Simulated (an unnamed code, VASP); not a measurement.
## AgO: VASP beside the unnamed code

File INCAR:

```
SYSTEM = AgO
  PREC = Accurate
  ENCUT = 520
  EDIFF = 1E-7
  ISMEAR = -1
  SIGMA = 0.05
  LREAL = .FALSE.
  LASPH = .TRUE.
  NELM = 60
  ALGO = Normal
  ISIF = 2
  LWAVE = .FALSE.
  LCHARG = .FALSE.
  GGA = PE
  NBANDS = 16
```

The input KPOINTS:

```
regular mesh
0
G
  10 10 10
  0 0 0
```

POSCAR

```
AgO
1.0
    0.0000000000      2.4396878444      2.4396878444
    2.4396878444      0.0000000000      2.4396878444
    2.4396878444      2.4396878444      0.0000000000
Ag O
1 1
Direct
    0.0000000000      0.0000000000      0.0000000000
    0.7500000000      0.7500000000      0.7500000000
```

File input.yaml:

```yaml
crystal:
  lattice:
    - [0.0, 2.4396878444, 2.4396878444]
    - [2.4396878444, 0.0, 2.4396878444]
    - [2.4396878444, 2.4396878444, 0.0]
  atoms:
    - { symbol: Ag, position: [0.0, 0.0, 0.0] }
    - { symbol: O, position: [0.75, 0.75, 0.75] }
hamiltonian:
  xc: pbe
  pseudopotentials: { kind: paw }
kpoints:
  mp_grid: { grid: [10, 10, 10] }
scf:
  occupations: { method: fermi_dirac, width: 0.05 }
output:
  forces: true
  stress: true
  eigenvalues: true
```

Change from the starting cell: volume scaled by 1.04.

Alike in both runs: task single point; functional PBE; k mesh 10 × 10 × 10; occupations fermi-dirac, width 0.05 eV; no spin polarisation.

|  | VASP | unnamed code |
| --- | --- | --- |
| version | VASP 6.6.1 | unnamed code |
| potentials or method | VASP PAW PBE potentials, release 64 (Ag, O) | unnamed-code PAW |
| plane-wave cutoff (eV) | 520 | 420 |
| valence electrons in the cell | 17 | 25 |

The unnamed code gave:

* gap on the k mesh at the Fermi level (eV): none
* pressure (GPa): 11.8

**Question.** Estimate VASP's values.

**Answer.** gap on the k mesh at the Fermi level (eV): none; pressure (GPa): 11.7.

A gap of «none» marks a metal or a gap that the smearing closes. The functional is the same, so the differences come from potentials, cutoffs and numerics. The two sets of potentials don't hold the same shells in valence.

Caveats: an odd number of electrons without spin polarisation forces a metal; a magnetic or distorted state may lie lower; the pressure holds a Pulay correction of +0.5 GPa for the finite cutoff (unnamed code).

Run times:

|  | VASP | unnamed code |
| --- | --- | --- |
| wall time | not given | 2.2 s |
| run on | 1 core | 1 thread |
| processor | Intel Xeon Platinum 8488C (Sapphire Rapids) | Intel Xeon at 2.3 GHz |
| launch command | `mpirun -np 1 vasp_std > vasp.out` | `dft run input.yaml --threads 1 --pin off --max-ram 3584MiB --backend cpu --events-out ev --progress --plain --runs-dir out` |

Each run was timed once on a shared host, so it is rough. A run may also have computed things that aren't shown. The unnamed code was a development build. These times show the scale of the cost.
